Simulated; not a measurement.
## Two inputs for La2C3

Cell: a Materials Project structure (computed, not necessarily an observed phase).

```cif
data_La2C3
_symmetry_space_group_name_H-M 'I-43d'
_symmetry_Int_Tables_number 220
_cell_length_a 8.8263
_cell_length_b 8.8263
_cell_length_c 8.8263
_cell_angle_alpha 90.000
_cell_angle_beta 90.000
_cell_angle_gamma 90.000
loop_
_atom_site_label
_atom_site_type_symbol
_atom_site_symmetry_multiplicity
_atom_site_Wyckoff_symbol
_atom_site_fract_x
_atom_site_fract_y
_atom_site_fract_z
La La 16 c 0.3022 0.3022 0.3022
C C 24 d 0.0000 0.7500 0.0501
```

One atom of each set is listed; the run and its k-mesh use a cell of 20 atoms with edges of 7.64, 7.64, 7.64 Å.

Reference run. All values are calculated (DFT, PBE, plane waves and PAW, scalar-relativistic, 420 eV cutoff, Γ-centred 6×6×6 k-points, Fermi–Dirac smearing 0.05 eV), not measured.

**Question.** The input is changed as follows: `scf.occupations.method`: fermi_dirac → cold; `scf.occupations.width`: 0.05 → 0.3; `kpoints.mp_grid.grid`: [6, 6, 6] → [3, 3, 3]. What happens to V_zz (10²¹ V/m²) and η?

**Answer.** 

```tsv
site	V_zz reference	η reference	V_zz changed	η changed
La	-9.38	0.00	-9.75	0.00
C	-4.52	0.13	-4.52	0.13
```

The largest change of V_zz is on La, from -9.38 to -9.75. In per cent, |V_zz| changes by +4 on La, 0 on C (all sites that start above 2). SCF iterations: 7 and 7. In the changed run the k-mesh is coarser than the standard one and the smearing of 0.30 eV is wide against a gap of 0.0 eV, yet the gradients stay close to the reference.

On the reference run: The largest force is 0.3 eV/Å, so the atoms aren't at the calculated equilibrium and relaxing them would move these values. With no gap above 0.1 eV, as in a metal, the gradients can converge slowly in k. Without spin–orbit coupling (the program notes it for La) the gradients can shift by some per cent, and by up to a factor of two, as the program warns.

Timing: of two timed runs behind this (inputs of 20 atoms), the shorter needed 21 s of wall time and the longer 77 s, on one thread of Arm Neoverse V2. Launch command: `dft run input.yaml --threads 1 --pin off --max-ram 2560MiB --backend cpu --events-out ev --progress --plain --runs-dir out`. The hosts were shared with other jobs. The program was a development build.
